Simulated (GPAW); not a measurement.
ZrS2:

```
Zr S
1.0
     3.69138    0.00000    0.00000
    -1.84569    3.19683    0.00000
     0.00000    0.00000    6.04108
Zr S
1 2
Direct
  0.00000 0.00000 0.00000
  0.33333 0.66667 0.23791
  0.66667 0.33333 0.76209
```

The cell is a database's computed one.

| Property | Result |
| --- | --- |
| Program | GPAW 26.7.0 |
| Task | relaxation of cell and atoms |
| Functional | revPBE |
| Dispersion | D3(BJ) |
| Potentials or basis | the program's PAW data sets (release 1.2.1) made for this functional |
| Cutoff | 600 eV |
| Basis | pw |
| k mesh | 6 × 6 × 3 |
| Occupations | fermi-dirac, width 0.05 eV |
| Spin | no spin polarisation |

At the start: pressure -2.9 GPa; volume 23.76 Å³/atom.

Where does the relaxation end?

Over 11 steps the energy falls by 34.0 meV/atom and the volume is 20.95 Å³/atom (-11.8 %); space group P-3m1 (No. 164, to 0.05 Å).

The path:
```csv
step,energy change (eV),largest force (eV/Å),pressure (GPa),volume (Å³)
1,0.0000,0.0955,-2.93,71.29
2,-0.0077,0.1499,-2.48,70.85
3,-0.0349,0.4641,0.55,67.86
4,-0.0411,0.4421,0.74,67.34
5,-0.0662,0.0833,0.54,64.79
6,-0.0700,0.0129,0.00,64.78
7,-0.0778,0.1652,-0.98,64.71
8,-0.0864,0.2564,-1.52,64.27
9,-0.0960,0.2583,-1.43,63.38
10,-0.1008,0.1274,-0.76,63.02
11,-0.1020,0.0069,-0.08,62.85
```

Final structure:
```yaml
crystal:
  lattice:
    - [3.61354, 0.00000, 0.00000]
    - [-1.80677, 3.12942, 0.00000]
    - [0.00000, 0.00000, 5.55757]
  atoms:
    - { symbol: Zr, position: [0.00000, 0.00000, 0.00000] }
    - { symbol: S, position: [0.33333, 0.66667, 0.26338] }
    - { symbol: S, position: [0.66667, 0.33333, 0.73662] }
```

Caveat: the real-space grid changes only in steps as the cell moves.

The revPBE+D3(BJ) cell relaxation behind this (3 atoms in its input) took 2.3 min on one thread of Arm Neoverse V2. The host was shared, so the time is rough.
